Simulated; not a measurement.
Input of a run:

The input input.yaml:

```yaml
crystal:
  lattice:
    - [3.747011, 0.0, 0.0]
    - [0.0, 3.747011, 0.0]
    - [0.0, 0.0, 3.607305]
  atoms:
    - { symbol: Cu, position: [0.0, 0.0, 0.0] }
    - { symbol: F, position: [0.0, 0.5, 0.0] }
    - { symbol: F, position: [0.5, 0.0, 0.0] }
kpoints:
  mp_grid: { grid: [7, 7, 7] }
scf:
  occupations: { method: fermi_dirac, width: 0.05 }
hamiltonian:
  xc: pbesol
  pseudopotentials: { kind: all_electron, lapw: { basis_error: 0.002 } }
  hubbard:
    sites: [{ species: Cu, l: d, u_eff: 4 }]
    double_counting: fll
    projectors: ortho-atomic
output:
  forces: true
  stress: true
  eigenvalues: true
  dos: { projected: false, de: 0.1, e_range: [-10, 6] }
```

Potentials or basis: all-electron LAPW, scalar-relativistic.

Run with:

```bash
$ dft run input.yaml --threads 2 --pin off --max-ram 8192MiB --backend cpu --events-out ev --progress --plain --runs-dir out
```

(1) Predict the band gap on the k mesh.

(2) Estimate the pressure.

Answers

(1) none (metal or under the smearing width).

(2) -2.3 GPa.

Caveat: an odd number of electrons without spin polarisation forces a metal; a magnetic or distorted state may lie lower; the run has no spin polarisation; U without spin polarisation on a metal has little footing.

Run time: the run behind this (3 atoms in its input) took 13 s on 2 threads of Arm Neoverse V2, with a peak memory of 0.49 GiB. The host was shared, so the time is rough. The program was a development build.
